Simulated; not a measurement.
**Does relaxation matter for the field gradients of ReH4NO4?**

Start: a COD entry (perhaps calculated rather than measured), atoms as given.

Space group I4_1/a:1 (No. 88); a = 6.0009, c = 12.4466 Å.

| site | Wyckoff | site symmetry | x | y | z |
| --- | --- | --- | --- | --- | --- |
| Re | 4b | -4.. | 0.5000 | 0.0000 | 0.2500 |
| H | 16f | 1 | 0.9561 | 0.3676 | 0.2976 |
| N | 4a | -4.. | 0.0000 | 0.5000 | 0.2500 |
| O | 16f | 1 | 0.7035 | 0.1228 | 0.1707 |

One atom of each set is listed; the run and its k-mesh use a cell of 20 atoms with edges of 7.53, 7.53, 7.53 Å.

Level of theory: DFT, PBE, plane waves and PAW, scalar-relativistic, 420 eV cutoff, Γ-centred 5×5×5 k-points, Fermi–Dirac smearing 0.02 eV.

The largest force at the start is 0.44 eV/Å. Relaxing the ions at fixed cell moves them by 0.027 Å at most (atom 20, O) and 0.022 Å rms.

```tsv
site	moved (Å)	first shell before	first shell after	V_zz before (10²¹ V/m²)	η before
Re	0.000	4 O at 1.73 Å	4 O at 1.74 Å	2.72	0.00
H	0.023	1 N at 1.03 Å	1 N at 1.04 Å	3.05	0.01
N	0.000	4 H at 1.03 Å	4 H at 1.04 Å	-0.22	0.00
O	0.027	1 Re at 1.73 Å; also 1 H at 1.88 Å	1 Re at 1.74 Å; also 1 H at 1.84 Å	2.91	0.22
```

Question: How do the gradients change?

Answer: 

```tsv
site	V_zz after	η after	change of V_zz
Re	0.73	0.00	-1.99
H	2.82	0.01	-0.23
N	0.10	0.00	+0.32
O	3.06	0.16	+0.15
```

The largest change of V_zz is on Re, from 2.72 to 0.73. In per cent, |V_zz| changes by -73 on Re, -8 on H, +5 on O (all sites that start above 0.5). V_zz changes sign on N (same axis).

Spin–orbit coupling is left out, which by the program's warning shifts gradients at and beside heavy atoms such as Re by some per cent, and by up to a factor of two. The lattice is static: at room temperature ammonium may turn and average the couplings of its hydrogen.

Time and hardware: of two timed runs behind this (inputs of 20 atoms), the shorter needed 24 s of wall time and the longer 60 s, on one thread of Arm Neoverse V2. Launch command: `dft run input.yaml --threads 1 --pin off --max-ram 2560MiB --backend cpu --events-out ev --progress --plain --runs-dir out`. The hosts were shared, and the program was a development build.
